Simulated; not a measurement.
# Does relaxation matter for the field gradients of CaWO₄?

Start: a COD entry, atoms as given.

Space group I4_1/a:1 (No. 88); a = 5.2429, c = 11.3737 Å.

| site | Wyckoff | site symmetry | x | y | z |
| --- | --- | --- | --- | --- | --- |
| Ca | 4b | -4.. | 0.5000 | 0.0000 | 0.2500 |
| W | 4a | -4.. | 0.0000 | 0.5000 | 0.2500 |
| O | 16f | 1 | 0.1507 | 0.2586 | 0.3356 |

One atom of each set is listed; the run and its k-mesh use a cell of 12 atoms with edges of 6.79, 6.79, 6.79 Å.

Method: Kohn–Sham DFT, PBE, plane waves and PAW, scalar-relativistic, 420 eV cutoff, Γ-centred 7×7×7 k-points, Fermi–Dirac smearing 0.01 eV.

The largest force at the start is 0.81 eV/Å. Relaxing the ions at fixed cell moves them by 0.019 Å at most (atom 8, O) and 0.016 Å rms. End positions:

Ca (0.5000, 0.0000, 0.2500)
W (0.0000, 0.5000, 0.2500)
O (0.1538, 0.2572, 0.3363)

```tsv
site	moved (Å)	first shell before	first shell after	V_zz before (10²¹ V/m²)	η before
Ca	0.000	8 O at 2.44–2.48 Å	8 O at 2.44–2.46 Å	-1.34	0.00
W	0.000	4 O at 1.78 Å	4 O at 1.80 Å	15.11	0.00
O	0.019	1 W at 1.78 Å	1 W at 1.80 Å	2.05	0.55
```

**Question.** How do the gradients change?

**Answer.** 

| site | V_zz after | η after | change of V_zz |
| --- | --- | --- | --- |
| Ca | -1.28 | 0.00 | +0.06 |
| W | 15.00 | 0.00 | -0.11 |
| O | 2.27 | 0.49 | +0.22 |

The largest change of V_zz is on O, from 2.05 to 2.27. In per cent, |V_zz| changes by -4 on Ca, -1 on W, +11 on O (all sites that start above 0.5).

Without spin–orbit coupling the gradients at and beside W can be off by some per cent, at some sites by more.

Timing: of two timed runs behind this (inputs of 12 atoms), the shorter took 78 s of wall time and the longer 4.8 min, on one thread of Arm Neoverse N1. Launch command: `dft run input.yaml --threads 1 --pin off --max-ram 3072MiB --backend cpu --events-out ev --progress --plain --runs-dir out`. The hosts were shared, and the program was a development build.
